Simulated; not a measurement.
Crystal: InTe.

```
CELL_PARAMETERS angstrom
0.00000 3.08000 3.08000
3.08000 0.00000 3.08000
3.08000 3.08000 0.00000
ATOMIC_POSITIONS crystal
Te 0.50000 0.50000 0.50000
In 0.00000 0.00000 0.00000
```

Below is the output of the program for this cell. Logs are shortened: lines on timing, memory, paths and dates and some standing lists are left out, and cuts for length are marked.

```text
Warning: output.forces, output.stress, relax.cell or npt_langevin: where a Kohn–Sham band that disperses or a degenerate level is filled in part under the method tetrahedron, the forces or the stress that this run publishes need not agree with its energy (scf.occupations.method in the input reference, under Limitations); prefer a smearing scheme for the forces or the stress
Warning: RAYON_NUM_THREADS=1 ignored (pool sized by the plan → 1); use --threads N
Engine: dft, aarch64-unknown-linux-gnu
Pseudopotentials: kind: paw
Pseudopotential: Te, paw, valence charge 16, recommended cutoff 420 eV (normal), Te.paw
Pseudopotential: In, paw, valence charge 13, recommended cutoff 420 eV (normal), In.paw
Functional definition: SPW92
  exchange = slater_x
  correlation = pw_c
Crystal: 2 atoms, lattice volume = 58.436 Å³
Basis set: ecut = 420 eV, 1139 PW (Γ)
Bands: 19, of which v1, the nominal top of the filled ones, is band 15 counted from 1 (14 counted from 0)
Symmetry: 48 space group operations
Space group: Fm-3m (ITA 225), of the structure as read, at distance tolerance 3.9e-5 Å
k-points: 29 of 512
Non-local potential: Te, projectors of the file, l = 0: 2, l = 1: 2, l = 2: 2, l = 3: 2
Non-local potential: In, projectors of the file, l = 0: 2, l = 1: 2, l = 2: 2, l = 3: 2
PAW form: soft (Blöchl's): semilocal exchange-correlation on the pseudo side does not see the compensation charge
PAW frozen core: Te, regenerated for the run's functional, and the local potential with it (the file was generated under x = pbe(κ = 0.804, μ = 0.2195149727645171), c = pbe(β = 0.06672455060314922))
PAW frozen core: In, regenerated for the run's functional, and the local potential with it (the file was generated under x = pbe(κ = 0.804, μ = 0.2195149727645171), c = pbe(β = 0.06672455060314922))
PAW one-centre angular grid: Te, 590 points (default); XC on 64 Gauss nodes
PAW one-centre angular grid: In, 590 points (default); XC on 64 Gauss nodes
Initial density: superposition of atomic densities (neutral atoms: chi_scale 0, normalization atom), corrected by the library's trained network
Initial wavefunctions: pseudopotential atomic-orbital guess
Functional: x = slater, c = lda
SCF iter   1: F=—  HF=-12284.953774 eV  |F-HF|=—  |Δ(HF+E_count)|=         —  Δρ=5.78e-3  dr2=1.01e-2  ethr=1.77e-3  ⟨swp⟩=6.5  Hψ=2962  notcnv=0
preconditioner: auto → Kerker (q_TF=auto, 2.428 Å⁻¹)  [metal: no gap  n_scr=14 (ndim 8)  ℏωp=21.2 eV  f_vac=0.009]
SCF iter   2: F=—  HF=-12284.947938 eV  |F-HF|=—  |Δ(HF+E_count)|=   5.84e-3  Δρ=3.00e-3  dr2=2.85e-3  ethr=3.49e-5  ⟨swp⟩=2.1  Hψ=1161  notcnv=0  defer=3
SCF iter   3: F=—  HF=-12284.946980 eV  |F-HF|=—  |Δ(HF+E_count)|=   9.58e-4  Δρ=5.26e-4  dr2=1.48e-4  ethr=9.83e-6  ⟨swp⟩=2.0  Hψ=1096  notcnv=0  defer=3
SCF iter   4: F=—  HF=-12284.946913 eV  |F-HF|=—  |Δ(HF+E_count)|=   6.65e-5  Δρ=2.40e-4  dr2=3.59e-5  ethr=5.10e-7  ⟨swp⟩=2.8  Hψ=1147  notcnv=0  defer=3
SCF iter   5: F=—  HF=-12284.946890 eV  |F-HF|=—  |Δ(HF+E_count)|=   2.32e-5  Δρ=9.64e-5  dr2=5.01e-6  ethr=1.24e-7  ⟨swp⟩=2.3  Hψ=700  notcnv=0  defer=3
SCF iter   6: F=-12284.946880 eV  HF=-12284.946880 eV  |F-HF|=5.41e-8  |Δ(HF+E_count)|=   9.66e-6  Δρ=1.37e-5  dr2=8.98e-8  ethr=3.45e-10  ⟨swp⟩=7.8  Hψ=4073  notcnv=0
SCF 1 converged in 6 iterations: F = -12284.946880 eV  dr2 = 8.98e-8
  greatest PAW one-centre occupation: 0.999 electrons in one spin orbital (limit 2), on the Te atom at site 0 (counted from 0), in its partial waves of l = 2
SCF converged after 6 iterations
Stability not checked: this state was not tested for a lower state beside it, because cold or Methfessel-Paxton smearing, or corrected tetrahedra, fill the levels in a way that the test cannot read (fill_not_monotonic; see scf.lower_state_search)
Free energy (F): -12284.946880 eV
Harris-Foulkes:  -12284.946880 eV  (|F-HF|=5.41e-8)
Internal energy: -12284.946884 eV  (E = F + TS)
E sigma→0 (E₀):  -12284.946880 eV
Entropy (-TS):   0.000004 eV (0.002 meV/atom)
Fermi energy:    9.493833 eV
--- Per-component energies (eV) ---
  E_band       = -284.741710
  E_kinetic    = 424.522894
  E_local      = -2328.365602  (includes V_loc(G=0)·N_el)
  E_nonlocal   = 65.258022
  E_hartree    = 1221.909561
  E_xc         = -337.955094
  E_vxc        = -206.578659  (∫ρ·V_xc dr)
  E_paw        = -8523.938781  (= ΣΔE_a)
  E_vpaw       = -683.411001  (= ΣTr[D̂ρ^β])
  E_aug_tail   = -0.000153  (compensation charges beyond the density's cutoff)
  E_ewald      = -2807.340929
  E_core_change = 0.963198  (= ΣΔE_core)
  E_smearing   = 0.000004  (= −TS)
  E_closure    = -0.000000  (closes the sum)
  Σ components = -12284.946880   (vs F -12284.946880, Δ=0.00e0)
--- Forces (eV/Å), atoms counted from 1 ---
  atom   1  Te     0.00000000    -0.00000000    -0.00000000
  atom   2  In    -0.00000000     0.00000000    -0.00000000
  max |Σ_I F_I| component: 1.99e-29 eV/Å
--- Stress (GPa, compression-positive) ---
       -1.391126       0.000000      -0.000000
        0.000000      -1.391126      -0.000000
       -0.000000      -0.000000      -1.391126
  P = ⅓ Tr σ = -1.3911 GPa (-13.911 kbar)
--- Band table (eV; the first three rows and the last of 29) ---
  k-point 0: bands = ["-27.3488", "-27.3488", "-27.3441", "-27.3441", "-27.3441", "-5.0593", "-5.0593", "-5.0342", "-5.0342", "-5.0342", "-3.1056", "7.1568", "7.9545", "7.9545", "7.9545", "14.7923", "14.7923", "14.7923", "15.1963"]
  k-point 1: bands = ["-27.3487", "-27.3487", "-27.3441", "-27.3440", "-27.3440", "-5.0637", "-5.0637", "-5.0343", "-5.0308", "-5.0308", "-2.9773", "5.8396", "7.9766", "7.9766", "9.0886", "13.7910", "13.9269", "13.9269", "15.2221"]
  k-point 2: bands = ["-27.3486", "-27.3486", "-27.3439", "-27.3437", "-27.3437", "-5.0755", "-5.0755", "-5.0349", "-5.0211", "-5.0211", "-2.6233", "4.2720", "8.0504", "8.0504", "10.0642", "12.6661", "12.7163", "12.7163", "15.5769"]
  k-point 28: bands = ["-27.3490", "-27.3481", "-27.3435", "-27.3435", "-27.3424", "-5.2077", "-5.0690", "-5.0241", "-5.0241", "-4.9910", "-1.3374", "3.9965", "5.1428", "5.1428", "9.8666", "12.0845", "14.8862", "14.8862", "17.6208"]
```

Q: Write the input and the command behind it.

A: Single point with LDA, no spin polarisation. The files as run (others can give the same):

input.yaml
```yaml
crystal:
  lattice:
    - [0.0, 3.08, 3.08]
    - [3.08, 0.0, 3.08]
    - [3.08, 3.08, 0.0]
  atoms:
    - { symbol: Te, position: [0.5, 0.5, 0.5] }
    - { symbol: In, position: [0.0, 0.0, 0.0] }
hamiltonian:
  xc: lda
  pseudopotentials: { kind: paw }
kpoints:
  mp_grid: { grid: [8, 8, 8] }
scf:
  occupations: { method: tetrahedron }
output:
  forces: true
  stress: true
  write_density: true
  write_potential: true
  elf: true
  volumetric_format: npy
```

Potentials or basis: built-in PAW.
The run is started by
```bash
$ dft run input.yaml --threads 1 --pin off --max-ram 2560MiB --backend cpu --events-out ev --progress --plain --runs-dir out
```

Caveat: the PAW data sets come from PBE, with cores solved anew for the run's functional, which leaves a small shift of forces and pressure; with tetrahedron occupations forces and stress needn't match the slope of the energy.

Timing: the LDA single point behind this (2 atoms in its input) took 3.4 s (wall time) on one thread of Arm Neoverse V1, with a peak memory of 0.29 GiB. The host was shared, and the program was a development build.
